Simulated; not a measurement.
Crystal: NaHg2.

```xyz
3
Lattice="5.0290 0.0000 0.0000 -2.5145 4.3552 0.0000 0.0000 0.0000 3.2304" Properties=species:S:1:pos:R:3 pbc="T T T"
Hg    2.5145    1.4517    1.6152
Hg    0.0000    2.9035    1.6152
Na    0.0000    0.0000    0.0000
```

Base run:

- Program: an electronic-structure code
- Functional: LDA
- Potentials or basis: built-in PAW
- Cutoff: 420 eV
- Density cutoff: 1680 eV
- k mesh: 6 × 6 × 8
- Occupations: fermi-dirac, width 0.05 eV
- Spin: no spin polarisation

Its results: band gap on the k mesh none (metal or under the smearing width); pressure -2.5 GPa.

Task: The run is repeated on the same cell with these changes: functional from LDA to PBEsol; occupations from fermi-dirac, width 0.05 eV to gaussian, width 0.1 eV. What comes out?

Result: Band gap on the k mesh none (metal or under the smearing width); pressure -0.4 GPa.

Caveats: the PAW data sets come from PBE, with cores solved anew for the run's functional, which leaves a small shift of forces and pressure.

Not every run made on this cell is shown here.

Wall times with 3 atoms in the input: PBEsol single point, 2 s on 2 threads of Arm Neoverse V1; LDA band structure, 4.5 s on 2 threads of Arm Neoverse V2. The times give a sense of scale, and aren't a controlled comparison. The hosts were shared, and the program was a development build.
